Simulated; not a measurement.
## Structures of Bi₂Pd: which is lowest?

Plane-wave DFT with scalar-relativistic PAW potentials, cutoff 420 eV, Γ-centred meshes chosen by cell and gap, Gaussian smearing with energies taken to zero width. Every cell was relaxed (cell and atoms) in a run of its own, within the symmetry of its start. Functional: LDA.

Relaxed structures (starts from databases or built by putting these elements on another compound's sites):
A. C2/m, 6 atoms in the computed cell, a = 12.576 Å, b = 4.208 Å, c = 5.629 Å, β = 103.1°; sites (symmetry × multiplicity) Bi m × 4 + m × 4, Pd m × 4; start: database
B. I4/mmm, 3 atoms in the computed cell, a = 3.330 Å, c = 12.703 Å; sites (symmetry × multiplicity) Bi 4mm × 4, Pd 4/mmm × 2; start: database

Q: Rank them by energy. Could pressure change the order?

A:
| structure | group | E − E(lowest) (meV/atom) | V (Å³/atom) | gap on mesh (eV) |
| --- | --- | --- | --- | --- |
| A | C2/m | 0.0 | 24.18 | 0.00 |
| B | I4/mmm | 42 | 23.48 | 0.00 |

A is lowest, 42 meV/atom under B. The two lowest differ in volume by under 3 %, too little for a first-order estimate of what pressure does to that pair (other pairs aren't weighed here); with rigid cells even 3 % in favour of the higher one would need about 9 GPa. Other structures may lie lower than all of these, and vibrations aren't counted.

Spin-orbit coupling is left out, which matters for the bands of heavy elements. For Tl, Pb and Bi spin-orbit coupling shifts energies too.

Of two timed runs behind this (LDA cell relaxation; inputs of 3 to 6 atoms), the shorter took 3.5 min of wall time and the longer 11 min, on 1 to 2 threads of Intel Xeon 6975P-C (Granite Rapids) or Intel Xeon at 2.5 GHz (Skylake/Cascade Lake). Launch command of the longer: `dft run input.yaml --threads 2 --pin off --max-ram 6144MiB --backend cpu --events-out ev --progress --plain --runs-dir out`. The hosts were shared with other jobs. The program was a development build.
